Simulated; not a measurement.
Crystal: GaN.

```
Ga N
1.0
     0.00000    2.25350    2.25350
     2.25350    0.00000    2.25350
     2.25350    2.25350    0.00000
Ga N
1 1
Cartesian
  0.0000 0.0000 0.0000
  1.1268 1.1268 1.1268
```

The cell is a database's computed one.

Base run:

| Quantity | Value |
| --- | --- |
| Program | unnamed code |
| Functional | PBEsol |
| Potentials or basis | all-electron LAPW, scalar-relativistic |
| Cutoff | 421 eV (chosen from the basis error) |
| Basis error allowed | 0.001 eV/atom |
| k mesh | 10 × 10 × 10 |
| Occupations | fermi-dirac, width 0.05 eV |
| Spin | no spin polarisation |

Its results: band gap on the k mesh 1.68 eV, direct; pressure -1.1 GPa.

**Question.** After a change of settings the same cell gave: band gap on the k mesh 2.15 eV, direct; pressure -1.1 GPa. Which change was it?
A. functional from PBEsol to revPBE
B. functional from PBEsol to r2SCAN
C. functional from PBEsol to BLYP

**Answer.** B.

r2SCAN gives the wider gap, since meta-GGAs in the generalised Kohn-Sham scheme recover part of the derivative discontinuity.

The runs don't all hold the same shells in valence.

Runs at the PBE level aren't shown here.

Time and hardware: 5 timed runs behind this (inputs of 2 atoms) took 35 s to 5.2 min of wall time each (median 38 s), on one thread of Intel Xeon at 2.5 GHz (Skylake/Cascade Lake). For example: BLYP band structure, 35 s; r2SCAN band structure, 44 s. This isn't a like-for-like benchmark. The hosts were shared, so the times are rough. The program was a development build.
